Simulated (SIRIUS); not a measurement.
MgTe:

```
Te Mg
1.0
     4.21429    0.00000    0.00000
    -2.10715    3.64969    0.00000
     0.00000    0.00000    6.86211
Te Mg
2 2
Direct
  0.66667 0.33333 0.75000
  0.33333 0.66667 0.25000
  0.00000 0.00000 0.00000
  0.00000 0.00000 0.50000
```

The cell comes from a database or a generator and needn't be the stable form of this composition.

Base run:

| Quantity | Value |
| --- | --- |
| Program | SIRIUS 7.12.0 |
| Functional | PBEsol |
| Potentials or basis | all-electron FP-LAPW |
| Cutoff | 158 eV |
| Basis | apw+lo standard |
| k mesh | 7 × 7 × 4 |
| Occupations | fermi-dirac, width 0.05 eV |
| Spin | collinear spin, antiferromagnetic start |
| Starting moments | [0.5, -0.5, 0.0, 0.0] μB |

Its results: band gap on the k mesh 1.05 eV, indirect (least direct gap 1.80 eV); net moment 0.00 μB per cell.

The run is repeated on the same cell with these changes: functional from PBEsol to LDA. What comes out?

Band gap on the k mesh 0.98 eV, indirect (least direct gap 1.68 eV); net moment 0.00 μB per cell.

Caveats: spin-orbit coupling is left out, which moves the levels of the heavy elements; the mesh misses the band edges, which the band path finds closer together.

Wall times with 4 atoms in the input: LDA band structure, 3.5 min; PBEsol band structure, 3.9 min. They ran on one thread of Arm Neoverse V2. Each time covers all that its run computed. The hosts were shared, so the times are rough.
